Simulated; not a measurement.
# SiO2 with Sn replacing Si: Gradients around a point defect

Defect: Sn replacing Si, neutral cell, 36 atoms; a supercell of SiO2 (quartz type, P3_221) built from a Materials Project structure (computed, not necessarily an observed phase), with the ions relaxed around the defect (PBE).

```yaml
crystal:
  lattice:
    - [-7.37484, 4.25786, 5.43163]
    - [7.37484, -4.25786, 5.43163]
    - [2.45828, 4.25786, -5.43163]
  atoms:
    - { symbol: Sn, position: [0.38929, 0.16669, 0.21761] }
    - { symbol: Si, position: [0.89086, 0.65843, 0.20961] }
    - { symbol: Si, position: [0.90150, 0.16425, 0.74116] }
    - { symbol: Si, position: [0.40383, 0.67487, 0.75071] }
    - { symbol: Si, position: [0.26164, 0.27800, 0.53985] }
    - { symbol: Si, position: [0.77239, 0.76246, 0.53206] }
    - { symbol: Si, position: [0.76013, 0.26292, 0.03136] }
    - { symbol: Si, position: [0.27885, 0.76776, 0.05701] }
    - { symbol: Si, position: [0.34087, 0.56142, 0.24760] }
    - { symbol: Si, position: [0.83128, 0.07097, 0.24548] }
    - { symbol: Si, position: [0.84833, 0.57240, 0.73523] }
    - { symbol: Si, position: [0.32046, 0.05630, 0.69250] }
    - { symbol: O, position: [0.67114, 0.36242, 0.42156] }
    - { symbol: O, position: [0.12838, 0.83470, 0.38905] }
    - { symbol: O, position: [0.14273, 0.34083, 0.94652] }
    - { symbol: O, position: [0.64361, 0.84768, 0.94601] }
    - { symbol: O, position: [0.90033, 0.75238, 0.74128] }
    - { symbol: O, position: [0.37923, 0.23582, 0.69681] }
    - { symbol: O, position: [0.38741, 0.73031, 0.23320] }
    - { symbol: O, position: [0.86695, 0.23754, 0.23052] }
    - { symbol: O, position: [0.29024, 0.27235, 0.33474] }
    - { symbol: O, position: [0.80594, 0.73524, 0.32405] }
    - { symbol: O, position: [0.81328, 0.23915, 0.84595] }
    - { symbol: O, position: [0.32611, 0.76364, 0.86612] }
    - { symbol: O, position: [0.53423, 0.58713, 0.35633] }
    - { symbol: O, position: [0.02662, 0.10288, 0.36521] }
    - { symbol: O, position: [0.03873, 0.59605, 0.86166] }
    - { symbol: O, position: [0.51858, 0.09196, 0.83520] }
    - { symbol: O, position: [0.34868, 0.49823, 0.75184] }
    - { symbol: O, position: [0.84856, 0.97958, 0.71866] }
    - { symbol: O, position: [0.84998, 0.48702, 0.21539] }
    - { symbol: O, position: [0.36234, 0.98557, 0.26859] }
    - { symbol: O, position: [0.30049, 0.59392, 0.44935] }
    - { symbol: O, position: [0.79151, 0.09333, 0.44468] }
    - { symbol: O, position: [0.77850, 0.57282, 0.90281] }
    - { symbol: O, position: [0.24702, 0.06299, 0.85427] }
```

Sites (sets of like atoms) are named by element and the number of their first atom in this list.

The defect sits at fractional position (0.3893, 0.1667, 0.2176).

Level of theory: DFT, PBE, plane waves and PAW, scalar-relativistic, 420 eV cutoff, Γ-centred 3×3×4 k-points, Fermi–Dirac smearing 0.01 eV.

V_zz is the principal component of the electric field gradient with the largest magnitude, η = (V_xx − V_yy)/V_zz and C_Q = eQV_zz/h.

Moments used: Q(17O) = -25.58 mb. A dash for C_Q marks nuclei without such a moment.

The last gradient column comes from a run on the pure host: its own cell of 9 atoms at the same lattice, PBE, 6×6×5 k-points, ions relaxed with PBE. Small differences can come from the two k-meshes.

(1) What gradients do the nuclei at and around the defect feel?

Results:

(1) The run is not spin-polarised.

| site | atoms alike | distance (Å) | to the next image (Å) | V_zz (10²¹ V/m²) | η | C_Q (MHz) | V_zz (η) in the pure host |
| --- | --- | --- | --- | --- | --- | --- | --- |
| Sn | 1 | 0.00 | 7.33 | 3.94 | 0.57 | – | Si 0.70 (0.50) |
| O36 | 1 | 1.93 | 5.73 | 10.01 | 0.54 | -6.19 | 9.39 (0.24) |
| O21 | 1 | 1.93 | 6.72 | 9.74 | 0.58 | -6.02 | 9.39 (0.24) |
| O13 | 1 | 1.94 | 5.61 | 9.55 | 0.64 | -5.91 | 9.39 (0.24) |
| O32 | 1 | 1.94 | 6.30 | 10.01 | 0.63 | -6.19 | 9.39 (0.24) |
| Si5 | 1 | 3.17 | 5.31 | 0.80 | 0.66 | – | 0.70 (0.50) |
| Si11 | 1 | 3.20 | 4.29 | -0.94 | 0.28 | – | 0.70 (0.50) |
| Si8 | 1 | 3.20 | 5.96 | -0.76 | 0.32 | – | 0.70 (0.50) |
| Si12 | 1 | 3.21 | 4.27 | -1.04 | 0.57 | – | 0.70 (0.50) |
| Si10 | 1 | 4.90 | 5.41 | -0.65 | 0.93 | – | 0.70 (0.50) |
| O16 | 1 | 5.18 | 5.22 | 8.96 | 0.30 | -5.54 | 9.39 (0.24) |

The nearest sites are listed, then the nearest (where missing) and the farthest of each element: 11 of 36 sites, with |V_zz| up to 9.82 on the others.

Against the pure host, among the host's own atoms, the gradient tensor moves most on O32 at 1.94 Å, by 4.28 along its most changed direction (V_zz from 9.39 to 10.01); on O16, the farthest listed (5.18 Å), it moves by 0.56. On Si11, Si8, Si12 and Si10 the largest value lies along another axis than in the host, so the two V_zz can't be compared directly.

The impurity has 4 O at 1.93–1.94 Å. Its isomer shift, from the density at the nucleus and a line fitted to measured compounds (rms miss 0.12 mm/s), is 0.20 mm/s against SnO₂, with ΔE_Q = -0.34 mm/s.

The defect repeats with the cell of 36 atoms, so it feels its images. Si10 and O16 lie about as near to a second image as to the first, so V_zz and η there (zeros too) aren't those beside a lone defect. The shape of the repeated cell lowers the symmetry of the defect's site from 2 to 1, so η and the spread among like neighbours partly reflect the cell. Without spin–orbit coupling (the program notes it for Sn) the gradients can shift by some per cent, and by up to a factor of two, as the program warns. Where η is near 1 the sign of V_zz means little.

The relaxation (6 steps) took 13 min of wall time (13 min of CPU time) and 1.4 GiB at its peak, on 1 thread of Arm Neoverse V2 (aarch64; 8 cores open to the job, memory cap 3.0 GiB, no GPU), a shared host with a load of 0.2 a core.
